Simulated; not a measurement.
## Calculated quadrupolar parameters for Ti₆Ge₅ under strain

The cell is a diffraction structure from the COD, relaxed with PBE at fixed cell and then changed (z stretched by 2 %, ions relaxed).

```
Ti Ge
1.0
    -3.97700    8.45750    2.66883
     3.97700   -8.45750    2.66883
     3.97700    8.45750   -2.66883
Ti Ge
12 10
Direct
  0.14150 0.11208 0.25358
  0.85850 0.88792 0.74642
  0.64150 0.38792 0.02942
  0.35850 0.61208 0.97058
  0.43716 0.24273 0.67989
  0.56284 0.75727 0.32011
  0.93716 0.25727 0.19444
  0.06284 0.74273 0.80556
  0.05822 0.75000 0.30822
  0.44178 0.75000 0.69178
  0.94178 0.25000 0.69178
  0.55822 0.25000 0.30822
  0.28873 0.29890 0.58763
  0.71127 0.70110 0.41237
  0.78873 0.20110 0.98984
  0.21127 0.79890 0.01016
  0.06844 0.40296 0.47141
  0.93156 0.59704 0.52859
  0.56844 0.09704 0.66548
  0.43156 0.90296 0.33452
  0.75000 0.75000 0.00000
  0.25000 0.25000 0.00000
```

Sites (sets of like atoms) are named by element and the number of their first atom in this list.

The numbers come from a DFT calculation (PBE, plane waves and PAW, scalar-relativistic, 420 eV cutoff, Γ-centred 8×8×8 k-points, Fermi–Dirac smearing 0.05 eV).

C_Q = eQV_zz/h, which is 24.18 MHz for Q = 1 b and V_zz = 10²¹ V/m²; η = (V_xx − V_yy)/V_zz.

⁴⁹Ti: I = 7/2, Q = 247.0 mb; ⁷³Ge: I = 9/2, Q = -196.0 mb. Q values from Pyykkö, Mol. Phys. 116, 1328 (2018).

```json
{"site": "Ti1", "atoms (order as listed)": "1, 2, 3, 4", "first shell": "7 Ge at 2.62–3.00 Å, 7 Ti at 3.20–3.24 Å; also 3 Ti at 3.47–3.64 Å", "V_zz (10²¹ V/m²)": "-1.84", "η": "0.82", "C_Q (MHz)": "-11.0"}
{"site": "Ti5", "atoms (order as listed)": "5, 6, 7, 8", "first shell": "7 Ge at 2.50–2.91 Å; also 5 Ti at 3.20–3.23 Å", "V_zz (10²¹ V/m²)": "-2.81", "η": "0.94", "C_Q (MHz)": "-16.8"}
{"site": "Ti9", "atoms (order as listed)": "9, 10, 11, 12", "first shell": "6 Ge at 2.59–2.75 Å, 2 Ti at 2.67 Å", "V_zz (10²¹ V/m²)": "-3.23", "η": "0.90", "C_Q (MHz)": "-19.3"}
{"site": "Ge13", "atoms (order as listed)": "13, 14, 15, 16", "first shell": "9 Ti at 2.55–3.00 Å, 2 Ge at 3.07 Å", "V_zz (10²¹ V/m²)": "-11.16", "η": "0.66", "C_Q (MHz)": "52.9"}
{"site": "Ge17", "atoms (order as listed)": "17, 18, 19, 20", "first shell": "7 Ti at 2.50–2.91 Å, 3 Ge at 2.78–3.08 Å; also 2 Ge at 3.53 Å", "V_zz (10²¹ V/m²)": "-11.43", "η": "0.22", "C_Q (MHz)": "54.2"}
{"site": "Ge21", "atoms (order as listed)": "21, 22", "first shell": "8 Ti at 2.66–2.88 Å, 2 Ge at 2.67 Å", "V_zz (10²¹ V/m²)": "-9.96", "η": "0.95", "C_Q (MHz)": "47.2"}
```

At Ge17 V_zz points along its shortest bond, to Ti (within 12°).

With no gap above 0.1 eV, as in a metal, the gradients converge slowly in k; expect changes of a tenth or more on a denser mesh. Where η is near 1 the sign of V_zz means little.

Timing: the run behind this (22 atoms in its input) took 6.7 min (wall time) on 4 threads of Arm Neoverse V2, with a peak memory of 4.9 GiB. Command: `dft run input.yaml --threads 4 --pin off --max-ram 8192MiB --backend cpu --events-out ev --progress --plain --runs-dir out`. The host was shared with other jobs. The program was a development build.
